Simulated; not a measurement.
The system is CsCdCl3.

```xyz
5
Lattice="5.2000 0.0000 0.0000 0.0000 5.2000 0.0000 0.0000 0.0000 5.2000" Properties=species:S:1:pos:R:3 pbc="T T T"
Cs    0.0000    0.0000    0.0000
Cd    2.6000    2.6000    2.6000
Cl    2.6000    2.6000    0.0000
Cl    2.6000    0.0000    2.6000
Cl    0.0000    2.6000    2.6000
```

Base run:

* Program: an electronic-structure code
* Functional: LDA
* Potentials or basis: built-in PAW
* Cutoff: 420 eV
* Density cutoff: 1680 eV
* k mesh: 5 × 5 × 5
* Occupations: fermi-dirac, width 0.05 eV
* Spin: no spin polarisation

Its results: band gap on the k mesh 1.68 eV, indirect (least direct gap 2.10 eV); pressure -1.9 GPa.

Q: The run is repeated on the same cell with these changes: functional from LDA to PBEsol. What comes out?

A: Band gap on the k mesh 1.86 eV, indirect (least direct gap 2.28 eV); pressure 0.1 GPa.

PBEsol binds less tightly than LDA, so the same cell stands under more pressure.

Caveats: odd divisions of the mesh miss points on the zone boundary, where band edges often lie, so the gap on the mesh can be too wide; spin-orbit coupling is left out, which moves the levels of the heavy elements; the PAW data sets come from PBE, with cores solved anew for the run's functional, which leaves a small shift of forces and pressure; the density of states is complete only up to the lowest level of the last band computed.

A k mesh can miss the band edges.

Not every run made on this cell is shown here.

Time and hardware: of two timed runs behind this (inputs of 5 atoms), the shorter took 3.9 s of wall time and the longer 4 s, on 2 threads of Intel Xeon Platinum 8259CL (Skylake/Cascade Lake). Launch command: `dft run input.yaml --threads 2 --pin off --max-ram 5632MiB --backend cpu --events-out ev --progress --plain --runs-dir out`. The hosts were shared, and the program was a development build.
